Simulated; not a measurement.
# Th3Sb4: field gradients at two levels of theory

Cell: an entry of the Crystallography Open Database (COD) whose atoms were relaxed with PBE, the cell held.

```cif
data_Th3Sb4
_symmetry_space_group_name_H-M 'I-43d'
_symmetry_Int_Tables_number 220
_cell_length_a 9.3720
_cell_length_b 9.3720
_cell_length_c 9.3720
_cell_angle_alpha 90.000
_cell_angle_beta 90.000
_cell_angle_gamma 90.000
loop_
_atom_site_label
_atom_site_type_symbol
_atom_site_symmetry_multiplicity
_atom_site_Wyckoff_symbol
_atom_site_fract_x
_atom_site_fract_y
_atom_site_fract_z
Th Th 12 a 0.3750 0.0000 0.2500
Sb Sb 16 c 0.0799 0.0799 0.0799
```

One atom of each set is listed; the run and its k-mesh use a cell of 14 atoms with edges of 8.12, 8.12, 8.12 Å.

First run. All values are calculated (DFT, PBE, plane waves and PAW, scalar-relativistic, 420 eV cutoff, Γ-centred 5×5×5 k-points, Fermi–Dirac smearing 0.05 eV), not measured.

| site | V_zz (10²¹ V/m²) | η |
| --- | --- | --- |
| Th | 1.45 | 0.00 |
| Sb | -3.60 | 0.00 |

Second run. The same atoms and settings, except that the functional is r2SCAN and the cutoff is 500 eV.

**Question.** Given the first result, estimate the second.

**Answer.** 

```
site   V_zz     η  change of V_zz
  Th   1.13  0.00           -0.32
  Sb  -3.27  0.00           +0.33
```

The largest change of V_zz is on Sb, from -3.60 to -3.27. In per cent, |V_zz| changes by -9 on Sb (all sites that start above 2). The first run finds no gap above 0.1 eV, the second does.

Spin–orbit coupling is left out, which shifts gradients on Th by tens of per cent. With these PAW files V_zz is typically within 2 to 3 % of all-electron values, but misses above 10 % occur on Sb.
For the first run: The run finds no gap above 0.1 eV (a metal, or nearly one), so the gradients can move by 10 % or more with the k-mesh. Semilocal functionals make gaps too small and can close them, so the real compound need not be a metal.
For the second run: With a gap of 0.22 eV under a smearing of 0.05 eV the band edges are partly filled, so small gradients can hang on the smearing and the k-mesh.

Time and hardware: of two timed runs behind this (inputs of 14 atoms), the shorter took 2.5 min of wall time and the longer 3.3 min, on one thread of Arm Neoverse V2. Launch command: `dft run input.yaml --threads 1 --pin off --max-ram 3072MiB --backend cpu --events-out ev --progress --plain --runs-dir out`. The hosts were shared, and the program was a development build.
